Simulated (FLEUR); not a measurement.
BaF2:

```
Ba F
1.0
     4.45539    0.00000    0.00000
    -2.22770    3.85848    0.00000
     0.00000    0.00000    6.21667
Ba F
2 4
Direct
  0.66667 0.33333 0.75000
  0.33333 0.66667 0.25000
  0.33333 0.66667 0.75000
  0.66667 0.33333 0.25000
  0.00000 0.00000 0.00000
  0.00000 0.00000 0.50000
```

The cell comes from a database or a generator and needn't be the stable form of this composition.

Base run:

| Item | Value |
| --- | --- |
| Program | FLEUR MaX-R8.1 (later development tree) |
| Functional | LDA |
| Potentials or basis | all-electron |
| Basis | FLAPW |
| Kmax | 4.1 1/bohr |
| k mesh | 7 × 7 × 5 |
| Occupations | fermi-dirac, width 0.05 eV |
| Spin | no spin polarisation |

Its results: band gap on the k mesh 5.69 eV, direct.

Problem. The run is repeated on the same cell with these changes: functional from LDA to r2SCAN. What comes out?

Solution. Band gap on the k mesh 6.78 eV, indirect (least direct gap 6.79 eV).

r2SCAN gives the wider gap, since meta-GGAs in the generalised Kohn-Sham scheme recover part of the derivative discontinuity.

Caveats: spin-orbit coupling is left out, which moves the levels of the heavy elements; the meta-GGA is that of a development version, with a GGA for the radial functions and cores and without core tails (some runs); the mesh misses the band edges, which the band path finds closer together (some runs).

Not every run made on this cell is shown here.

Wall time of the runs with 6 atoms in the input: r2SCAN band structure, 61 s on 4 MPI ranks of Intel Xeon Platinum 8488C (Sapphire Rapids); LDA band structure, 66 s on 4 MPI ranks of Arm Neoverse V2. Launch command: `inpgen -f crystal.txt -profile fastHighL; mpirun -n 4 fleur_MPI -pe_per_kpt 1; mpirun -n 4 fleur_MPI -pe_per_kpt 1 (bands)`. This isn't a like-for-like benchmark. The hosts were shared with other jobs, which can slow a run.
